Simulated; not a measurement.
Crystal: Sr2CuO3.

```
Sr Cu O
1.0
    -1.74250    1.95600    6.34400
     1.74250   -1.95600    6.34400
     1.74250    1.95600   -6.34400
Sr Cu O
2 1 3
Direct
  0.85240 0.35240 0.50000
  0.14760 0.64760 0.50000
  0.50000 0.00000 0.50000
  0.00000 0.00000 0.00000
  0.65400 0.15400 0.50000
  0.34600 0.84600 0.50000
```

```yaml
Program: an electronic-structure code
Task: relaxation of cell and atoms
Functional: PBEsol
Dispersion: D4
Potentials_or_basis: built-in PAW
Cutoff: "420 eV (not typed: the program's choice for these potentials)"
k_mesh: 10 × 10 × 10
Occupations: fermi-dirac, width 0.05 eV
Spin: no spin polarisation
```

At the start: volume 14.41 Å³/atom.

Where does the relaxation end?

It ends after 8 steps and the volume is 13.99 Å³/atom (-2.9 %); space group Immm (No. 71, to 0.05 Å).

Step by step:
```
step  energy change (eV)  largest force (eV/Å)  volume (Å³)
   1              0.0000                0.1590        86.49
   2             -0.0378                0.0832        84.41
   3             -0.0414                0.0319        83.97
   4             -0.0416                0.0015        84.02
   5             -0.0416                0.0005        84.05
   6             -0.0353                0.0004        84.05
   7             -0.0356                0.0004        83.96
   8             -0.0354                0.0004        83.96
```

Final structure:
```xyz
6
Lattice="-1.7320 1.9486 6.2194 1.7320 -1.9486 6.2194 1.7320 1.9486 -6.2194" Properties=species:S:1:pos:R:3 pbc="T T T"
Sr    0.0000    1.9486    4.3910
Sr    1.7320    0.0000    1.8284
Cu    0.0000    1.9486    0.0000
O     0.0000    0.0000    0.0000
O     0.0000    1.9486    1.9249
O     1.7320    0.0000    4.2945
```

Caveat: the plane-wave basis is chosen anew once the cell has moved, so the energies of steps on either side of that aren't comparable; the pressure holds a Pulay correction of +0.5 GPa for the finite cutoff; the run has no spin polarisation; the PAW data sets come from PBE, with cores solved anew for the run's functional, which leaves a small shift of forces and pressure.

Run time: the PBEsol+D4 cell relaxation behind this (6 atoms in its input) needed 98 s of wall time on 2 threads of AMD EPYC 7R43 (Zen 3), with a peak memory of 0.71 GiB. The command was `dft run input.yaml --threads 2 --pin off --max-ram 5632MiB --backend cpu --events-out ev --progress --plain --runs-dir out`. The host was shared, and the program was a development build.
